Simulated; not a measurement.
NbRu: the effect of functional

The system is NbRu.

```
Ru Nb
1.0
     2.93876    0.00000    0.00000
     0.00000    2.93876    0.00000
     0.00000    0.00000    3.31100
Ru Nb
1 1
Direct
  0.50000 0.50000 0.50000
  0.00000 0.00000 0.00000
```

The cell isn't the ideal one: volume scaled by 0.94.

Alike in all runs:

- Program: an electronic-structure code
- Task: single point
- Potentials or basis: all-electron LAPW, scalar-relativistic
- Basis error allowed: 0.001 eV/atom
- k mesh: 9 × 9 × 8
- Occupations: fermi-dirac, width 0.05 eV
- Spin: no spin polarisation

| functional | cutoff | pressure (GPa) |
| --- | --- | --- |
| LDA | 267 eV (chosen from the basis error) | 18.3 |
| PBEsol | 267 eV (chosen from the basis error) | ? |
| r2SCAN | 268 eV (chosen from the basis error) | 29.9 |

What does the run with functional PBEsol give?

Pressure 23.8 GPa.

Wall times with 2 atoms in the input: LDA single point, 28 s; PBEsol single point, 29 s; r2SCAN single point, 36 s. They ran on one thread of Arm Neoverse V1. Each time covers all that its run computed. The hosts were shared with other jobs. The program was a development build.
